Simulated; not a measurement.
## Relaxation of ScGa3

All numbers below come from DFT PBEsol, scalar-relativistic, plane waves, PAW. Run with 420 eV cutoff, 14×14×14 k-mesh, Gaussian smearing of 0.10 eV, no spin polarisation.

What was changed: biaxial strain in the a-b plane, c and atoms relaxed: +1.0 %.

Command:

```bash
dft run input.yaml --threads 1 --pin off --max-ram 2560MiB --backend cpu --events-out ev --progress --plain --runs-dir out
```

Input:

```yaml
crystal:
  lattice:
    - [4.0890580199, 0.0, 0.0]
    - [0.0, 4.0890580199, 0.0]
    - [0.0, 0.0, 4.0242808631]
  atoms:
    - { symbol: Sc, position: [0.0, 0.0, 0.0] }
    - { symbol: Ga, position: [0.0, 0.5, 0.5] }
    - { symbol: Ga, position: [0.5, 0.0, 0.5] }
    - { symbol: Ga, position: [0.5, 0.5, 0.0] }
basis:
  ecutwfc: 420
kpoints:
  mp_grid: { grid: [14, 14, 14] }
hamiltonian:
  xc: pbesol
scf:
  occupations: { method: gaussian, width: 0.1 }
output:
  forces: true
  stress: true
  eigenvalues: true
relax:
  adjacent_minimum: "off"
  f_tol: 0.008
  max_steps: 40
  cell: { stress_tol: 0.015, fix: [a, b, gamma] }
```

F is the free energy. Steps run on the plane waves of an earlier cell, but the last one, and at times one on the way, on a freshly chosen basis, so a repeated geometry can differ a little in energy. The held parts of the cell keep their stress, so P needn't end at zero.

Steps:

```
step F − F(1) (eV) largest force component (eV/Å) V (Å³/atom) P (GPa)
   1         0.0000                           0.000       16.822    -1.24
   2        -0.0001                           0.000       16.798    -1.13
   3        -0.0001                           0.000       16.805    -1.16
   4         0.0000                           0.000       16.805    -1.16
```

Relaxed structure:

```
CELL_PARAMETERS angstrom
4.08906 0.00000 0.00000
0.00000 4.08906 0.00000
0.00000 0.00000 4.02013
ATOMIC_POSITIONS crystal
Sc 0.00000 0.00000 0.00000
Ga 0.00000 0.50000 0.50000
Ga 0.50000 0.00000 0.50000
Ga 0.50000 0.50000 0.00000
```

Symmetry: P4/mmm, No. 123, tetragonal system. The conventional cell has a = 4.089 Å, b = 4.089 Å, c = 4.020 Å, α = 90.00°, β = 90.00°, γ = 90.00°. Sc (site symmetry 4/mmm) has 12 Ga at 2.87 to 2.89 Å as nearest neighbours. Ga (site symmetry mmm) is surrounded by 4 Sc at 2.87 Å and 8 Ga at 2.87 to 2.89 Å. Ga (site symmetry 4/mmm) is surrounded by 8 Ga at 2.87 Å and 4 Sc at 2.89 Å.

The run converged. Time: 2.1 min on 1 thread of Arm Neoverse V1 (shared host), peak memory 0.69 GiB.